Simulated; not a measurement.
**GaP: Sb on a P site**

The calculation used an electronic-structure code, DFT PBE, scalar-relativistic, plane waves, PAW. Run with 420 eV cutoff, 2×2×2 k-mesh, shifted by half a step, Gaussian smearing of 0.01 eV, collinear spin in charge +1, -1 alone.

Host crystal, relaxed:

```
Ga P
1.0
     0.00000    2.75256    2.75256
     2.75256    0.00000    2.75256
     2.75256    2.75256    0.00000
Ga P
1 1
Direct
  0.00000 0.00000 0.00000
  0.25000 0.25000 0.25000
```

Supercell of 32 atoms, rows in host cell vectors: 1 -3 1; -3 1 1; 1 1 -3. Atoms relax at the host's cell from a start displaced at random by 0.05 Å near the defect, so other minima may exist. The cell is small, so energies carry finite-size errors of tenths of an eV. The host's Kohn–Sham gap is 1.58 eV. Atoms are taken from and returned to the elements' standard states. Charged cells are corrected for image charges with the computed static dielectric tensor (mean 12.9) and aligned with the host's potential at far atoms (alignment terms reach 0.35 eV; the program doubts the alignment in some charges, where it is up to 0.35 eV). No band-filling term is added, and the Fermi level counts from the host's valence band top.

Spin-orbit coupling is left out, which matters for the bands and energies of heavy elements.

Defect: Sb on a P site set at (0.250, 0.250, 0.250) of the host cell. Before relaxation its nearest neighbours are 4 Ga at 2.38 Å.

```json
{"charge": "+1", "E_f at the valence band top (eV)": "1.52", "over the neutral state (eV)": "0.44", "moment (μB)": "0.50", "largest move (Å)": "0.23", "atoms near the site": "3 Ga at 2.60 Å, 1 Ga at 2.63 Å"}
{"charge": "0", "E_f at the valence band top (eV)": "1.09", "over the neutral state (eV)": "0.00", "moment (μB)": "0.00", "largest move (Å)": "0.19", "atoms near the site": "4 Ga at 2.57 Å"}
{"charge": "-1", "E_f at the valence band top (eV)": "2.84", "over the neutral state (eV)": "1.75", "moment (μB)": "0.50", "largest move (Å)": "0.20", "atoms near the site": "4 Ga at 2.58 Å"}
```

Among the charges computed the stable one is 0 at the valence band top and stays so across the gap. In charge +1, -1 the extra carrier would gain by moving to a band edge of the host, so it isn't bound in the gap. In charge +1, -1 the cell has partly filled bands: a level of the defect may be part filled, the carrier may sit in the host's bands, or levels may cross between the k points, so transitions that involve it are doubtful. Fractional moments come from partly filled bands of the small cell.

Time and hardware: 7 of the runs behind this (inputs of 2 to 32 atoms) needed 5.6 s to 2 min of wall time each (median 28 s), on 1 to 4 threads of AMD EPYC 9R45 (Zen 5) or Arm Neoverse V1 (where recorded). For example: PBE single point, 14 s on 4 threads; PBE relaxation (3 runs), 30 s to 2 min each on 4 threads. Launch command of the longest: `dft run input.yaml --threads 4 --pin off --max-ram 10240MiB --backend cpu --events-out ev --progress --plain --runs-dir out`. Each time covers all that its run computed. Some machines were shared, and the program was a development build.
